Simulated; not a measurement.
# LaCoO3: the band gap up the ladder of functionals

One table from this session's results is given with a row withheld; the runs are named, their logs left out.

The runs shown are made with an electronic-structure code. PAW datasets, plane waves. No spin polarisation and no zero-point or thermal motion.

## The system as given

The cell was relaxed beforehand with r2SCAN.

It is trigonal, R-3c (No. 167); a = 5.423 Å, c = 12.972 Å in the conventional setting, 11.01 Å³ an atom. Near La stand 9 O at 2.41–2.69 Å; near Co stand 6 O at 1.93 Å; near O stand 2 Co at 1.93 Å and 3 La at 2.41–2.69 Å.

Coordinates:

```
La Co O
1.0
     4.59863   -2.71134   -0.01029
     4.59863    2.71134   -0.01029
    -2.99023    0.00000    4.42238
La Co O
2 2 6
Direct
  0.75000 0.25000 0.25000
  0.25000 0.75000 0.75000
  0.00000 0.50000 0.00000
  0.50000 0.00000 0.50000
  0.74997 0.69478 0.69478
  0.25003 0.30522 0.30522
  0.30522 0.25003 0.80522
  0.69478 0.74997 0.19478
  0.19477 0.80523 0.25000
  0.80523 0.19477 0.75000
```

Set-up of the first run:

input.yaml reads:

```yaml
crystal:
  lattice:
    - [4.5986297578, -2.7113379693, -0.0102851933]
    - [4.5986297578, 2.7113379693, -0.0102851933]
    - [-2.990233104, 0.0, 4.4223849334]
  atoms:
    - { symbol: La, position: [0.7500013067, 0.2499986933, 0.25] }
    - { symbol: La, position: [0.2499986933, 0.7500013067, 0.75] }
    - { symbol: Co, position: [0.0, 0.5, 0.0] }
    - { symbol: Co, position: [0.5, 0.0, 0.5] }
    - { symbol: O, position: [0.7499735389, 0.6947842432, 0.6947843943] }
    - { symbol: O, position: [0.2500264611, 0.3052157568, 0.3052156057] }
    - { symbol: O, position: [0.3052157568, 0.2500264611, 0.8052156057] }
    - { symbol: O, position: [0.6947842432, 0.7499735389, 0.1947843943] }
    - { symbol: O, position: [0.1947676428, 0.8052323572, 0.25] }
    - { symbol: O, position: [0.8052323572, 0.1947676428, 0.75] }
kpoints:
  mp_grid: { grid: [6, 6, 6] }
  band_path:
    path:
      - [[0.0, 0.0, 0.0], [0.499999999987, 0.499999999987, -0.499999999987], [0.7459605613257, 0.4999947776363, -0.2540373057137]]
      - [[0.4999976837635, 0.2540304237924, 0.2540406884305], [0.500000216041, -5.416099946614e-06, -2.160409981674e-07], [0.0, 0.0, 0.0], [0.377017551376, -8.005014478592e-06, 0.3770208208179]]
      - [[0.6229791225446, 0.3770126007144, 1.691358385425e-06], [0.4999976159914, 0.4999947998971, 2.384008616529e-06], [0.0, 0.0, 0.0]]
    npoints: 10
hamiltonian:
  xc: pbe
scf:
  occupations: { method: fermi_dirac, width: 0.02 }
  n_extra_bands: 6
output:
  forces: true
  stress: true
  eigenvalues: true
```

Launch:

```bash
dft run input.yaml --threads 4 --pin off --max-ram 7372MiB --backend cpu --events-out ev --progress --plain --runs-dir out
```

Among the steps run: PBE band path; Single point with r2SCAN; Single point with HSE06; Single point with PBE+SOC; PBE0; LDA.

One of the session's tables, all rows but one given; the rest of the session is left out.

```
  level  gap (eV)
    PBE         ?
 r2SCAN      0.49
  HSE06      2.65
PBE+SOC     -0.12
    LDA     -0.23
```

Q: Estimate the row for PBE from the others.

As computed: gap (eV): -0.13. In the column «gap (eV)» it lies between LDA (-0.23) and PBE+SOC (-0.12).

Meshes: PBE 6×6×6, r2SCAN 6×6×6, HSE06 4×4×4, PBE+SOC 6×6×6, LDA 6×6×6

In words: PBE finds no gap, while r2SCAN, HSE06 open one of up to 2.65 eV: the level of theory decides whether this is called a metal.

To keep in mind: Warnings in the runs' records: stress scf threshold loose, stress exchange threshold loose, metallic semilocal start.

Time and hardware: 6 timed runs behind this (inputs of 10 atoms) needed 8.8 s to 3.5 min of wall time each (median 42 s), on 4 threads of Intel Xeon Platinum 8259CL (Skylake/Cascade Lake). Among them: LDA single point, 8.8 s; PBE band structure, 10 s; r2SCAN single point, 18 s; PBE0 single point, 3.5 min; HSE06 single point, 3.5 min. Each time covers all that its run computed. The hosts were shared with other jobs. The program was a development build.
